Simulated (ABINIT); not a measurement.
Runs of ABINIT 10.8.3 (patched build) on TaRu. The structure is cubic, space group Pm-3m (No. 221). The conventional cell has a = 3.187 Å, b = 3.187 Å, c = 3.187 Å, α = 90.00°, β = 90.00°, γ = 90.00°. Around Ta (site symmetry m-3m) lie 8 Ru at 2.76 Å. Ru (site symmetry m-3m) has 8 Ta at 2.76 Å as nearest neighbours. 

```tsv
level	gap on the mesh (eV)	pressure (GPa)
PBEsol	none	-10.7
r2SCAN	none	-6.9
BLYP	none	6.3
SCAN	none	-11.9
LDA	none	(a)
AM05	none	-11.9
```

Alike in all rows: task band structure; potentials or basis JTH PAW PBE v2.0; no spin polarisation; cell as given; k mesh 8 × 8 × 8; cutoff (eV) 626; smearing fermi-dirac 0.05 eV.

Q: Fill in the values left out.

A: (a) -15.5.

Caveats: the PAW data sets were made with another functional, which shifts forces and pressure a little; spin-orbit coupling is left out, which moves the levels of the heavy elements.

A k mesh can miss the band edges, and the runs leave out spin-orbit coupling on Ru, Ta.

A gap of «none» marks a metal or a gap under the smearing width.

Wall time of the runs with 2 atoms in the input: LDA band structure, 56 s; BLYP band structure, 63 s; AM05 band structure, 68 s; PBEsol band structure, 69 s; r2SCAN band structure, 3.5 min; SCAN band structure, 3.6 min. They ran on one thread of Arm Neoverse V1. This isn't a like-for-like benchmark. The hosts were shared with other jobs.
